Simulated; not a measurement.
# GeP₂O₇: 17O NMR of the central transition

Cell: a computed structure from the Materials Project (it need not be an observed phase), taken as it stands.

Space group P-1 (No. 2); a = 4.6692, b = 6.7362, c = 7.7572 Å, α = 91.53°, β = 92.89°, γ = 105.34°.

| site | Wyckoff | site symmetry | x | y | z |
| --- | --- | --- | --- | --- | --- |
| Ge1 | 1h | -1 | 0.5000 | 0.5000 | 0.5000 |
| Ge2 | 1a | -1 | 0.0000 | 0.0000 | 0.0000 |
| P3 | 2i | 1 | 0.8878 | 0.2540 | 0.3107 |
| P5 | 2i | 1 | 0.4788 | 0.8606 | 0.2373 |
| O7 | 2i | 1 | 0.2068 | 0.9350 | 0.1926 |
| O9 | 2i | 1 | 0.1542 | 0.2950 | 0.4381 |
| O11 | 2i | 1 | 0.6950 | 0.0332 | 0.3625 |
| O13 | 2i | 1 | 0.3003 | 0.5956 | 0.6745 |
| O15 | 2i | 1 | 0.6150 | 0.3288 | 0.6588 |
| O17 | 2i | 1 | 0.0425 | 0.7667 | 0.8771 |
| O19 | 2i | 1 | 0.3520 | 0.1672 | 0.9192 |

One atom of each set is listed.

Computed with an electronic-structure code: DFT, r2SCAN, plane waves and PAW, scalar-relativistic, 500 eV cutoff, Γ-centred 5×4×3 k-points, Fermi–Dirac smearing 0.02 eV.

17O has I = 5/2 and Q = -25.58 mb (Pyykkö 2018); at 28.2 T its Larmor frequency is ν₀ = 162.8 MHz. Only the quadrupole interaction is simulated: positions count from each site's isotropic chemical shift, and J coupling is left out, as are shift anisotropy and dipolar coupling, which fast spinning averages.

Question: Simulate the second-order pattern (fast magic-angle spinning, Gaussian broadening 0.3 kHz) of site O11 (2 P at 1.59–1.60 Å, angle 127°; also 1 Ge at 3.24 Å).

Answer: The calculation gives C_Q = -8.17 MHz and η = 0.49, so ν_Q = 1.22 MHz and the centre of gravity lies at -16.3 ppm (-2.65 kHz).

```
offset (kHz)  height
      -6.724       0
      -6.547       1
      -6.371       5
      -6.194       8
      -6.017       9
      -5.841       9
      -5.664      10
      -5.487      10
      -5.311      10
      -5.134      14
      -4.957      24
      -4.780      31
      -4.604      34
      -4.427      36
      -4.250      39
      -4.074      42
      -3.897      48
      -3.720      64
      -3.544      95
      -3.367     100
      -3.190      84
      -3.014      75
      -2.837      72
      -2.660      72
      -2.484      74
      -2.307      79
      -2.130      90
      -1.954     100
      -1.777      90
      -1.600      74
      -1.424      65
      -1.247      60
      -1.070      55
      -0.894      52
      -0.717      49
      -0.540      46
      -0.364      37
      -0.187      16
      -0.010       2
       0.166       0
```

At O11 V_zz runs parallel to the line that joins its two neighbours (within 1°).

The largest force is 0.3 eV/Å, so the atoms aren't at the calculated equilibrium and relaxing them would move these values.

Hardware: 1 thread of Arm Neoverse V1 (aarch64; 8 cores open to the job, memory cap 2.5 GiB, no GPU), a shared host with a load of 0.4 a core. Wall time 2.3 min, CPU time 2.3 min, peak memory 1.2 GiB.
